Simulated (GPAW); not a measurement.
Runs of GPAW 26.7.0 on W. The structure is cubic, space group Im-3m (No. 229). Conventional cell: a = 3.165 Å, b = 3.165 Å, c = 3.165 Å, α = 90.00°, β = 90.00°, γ = 90.00°. Around W (site symmetry m-3m) lie 8 W at 2.74 Å. 

```csv
task,level,potentials or basis,cell,smearing,optimizer,fmax,max steps,convergence,band path,gap on the mesh (eV),pressure (GPa),relaxed volume (Å³/atom)
relaxation of cell and atoms,PBEsol,"PAW data sets generated in the run's folder for this functional, pw",relaxed,fermi-dirac 0.05 eV,FIRE,0.05 eV/Å,40,density=1e-05 forces=0.0001,-,none,-0.2,(b)
relaxation of cell and atoms,PBE,"GPAW PAW data sets (gpaw-data 1.2.1), pw",relaxed,fermi-dirac 0.05 eV,BFGS,0.02 eV/Å,60,density=1e-05 forces=0.0001,-,none,0.0,(a)
single point,PBE,"GPAW PAW data sets (gpaw-data 1.2.1), pw",as given,gaussian 0.012 eV,-,-,-,-,-,none,5.9,-
relaxation of cell and atoms,LDA,"the program's PAW data sets (release 1.2.1) made for this functional, pw",relaxed,fermi-dirac 0.05 eV,BFGS,0.02 eV/Å,40,density=1e-05 forces=0.0001,-,none,-0.1,15.35
relaxation of cell and atoms,revPBE,"the program's PAW data sets (release 1.2.1) made for this functional, pw",relaxed,fermi-dirac 0.05 eV,BFGS,0.02 eV/Å,40,density=1e-05 forces=0.0001,-,none,-0.1,16.30
band structure,PBEsol,"PAW data sets generated in the run's folder for this functional, pw",as given,fermi-dirac 0.05 eV,-,-,-,-,"GHNGPH,PN",-,-3.3,-
```

Alike in all rows: no spin polarisation; k mesh 12 × 12 × 12; cutoff (eV) 600.

Question: Fill in the values left out.

Answer: (a) 16.13; (b) 15.69.

Caveats: the real-space grid changes only in steps as the cell moves (some runs); spin-orbit coupling is left out, which moves the levels of the heavy elements (some runs).

A k mesh can miss the band edges, and the runs leave out spin-orbit coupling on W.

A gap of «none» marks a metal or a gap under the smearing width.

Wall-clock times: PBE single point, 8 s; PBEsol band structure, 16 s; PBEsol cell relaxation, 17 s; PBE cell relaxation, 20 s; LDA cell relaxation, 20 s; revPBE cell relaxation, 20 s. They ran on one thread of Arm Neoverse V2. The times give a sense of scale, and aren't a controlled comparison. The hosts were shared with other jobs, which can slow a run.
